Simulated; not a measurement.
A surface is cut from this relaxed crystal of Zr3O:

```cif
data_structure
_symmetry_space_group_name_H-M 'P6_322'
_symmetry_Int_Tables_number 182
_cell_length_a 5.6503
_cell_length_b 5.6503
_cell_length_c 5.2154
_cell_angle_alpha 90.000
_cell_angle_beta 90.000
_cell_angle_gamma 120.000
_cell_volume 144.20
loop_
_atom_site_label
_atom_site_type_symbol
_atom_site_symmetry_multiplicity
_atom_site_Wyckoff_symbol
_atom_site_fract_x
_atom_site_fract_y
_atom_site_fract_z
_atom_site_occupancy
Zr1 Zr 6 g 0.33937 0.00000 0.00000 1
O1 O 2 c 0.33333 0.66667 0.25000 1
```

Miller indices refer to the conventional cell of P6_322 (No. 182), a = 5.650 Å, b = 5.650 Å, c = 5.215 Å, α = 90.00°, β = 90.00°, γ = 120.00°.

The (001) slab of 13 planes, 15.6 Å thick with 15 Å of vacuum as cut; outer planes O (top) and O (bottom).

Method: DFT PBE, scalar-relativistic, plane waves, PAW. Cutoff 420 eV; k points 6×6×1 on the computed 25-atom cell (Γ-centred); Gaussian smearing, width 0.10 eV; no spin polarisation. A dipole correction removes the field between periodic images along c.

The slab isn't stoichiometric (Zr18O7), so its surface energy depends on the chemical potentials; it is given with the excess atoms taken from the element's standard state, a limit at which the compound may itself be unstable, so the figure can be too low.

Results for the relaxed slab:

- Surface energy with the excess atoms taken from the elements: -0.05 J/m²
- Work function: 3.86 eV

Relaxation lowers the energy by 0.384 J/m² a face; the largest move is 0.364 Å.

```csv
plane (bottom to top),atoms,"spacing to next, bulk (Å)",relaxed (Å),change (%)
1,O,1.304,0.985,-24.4
2,Zr3,1.304,1.300,-0.3
3,O,1.304,1.241,-4.8
4,Zr3,1.304,1.315,+0.9
5,O,1.304,1.315,+0.8
6,Zr3,1.304,1.303,0.0
7,O,1.304,1.303,0.0
8,Zr3,1.304,1.315,+0.8
9,O,1.304,1.315,+0.9
10,Zr3,1.304,1.241,-4.8
11,O,1.304,1.300,-0.3
12,Zr3,1.304,0.985,-24.4
13,O,,,
```

Time and hardware: 6 of the runs behind this (inputs of 2 to 25 atoms) took 10 s to 3.7 min of wall time each (median 35 s), on 1 to 4 threads of various AMD EPYC, Arm Neoverse and Intel Xeon processors (where recorded). Of these: PBE single point (2 runs, 8 to 25 atoms), 10 to 30 s each on 2 to 4 threads; PBE relaxation (25 atoms), 2.8 min on 4 threads; PBE cell relaxation (8 atoms), 3.7 min on 2 threads. Each time covers all that its run computed. Some hosts were shared, and the program was a development build.
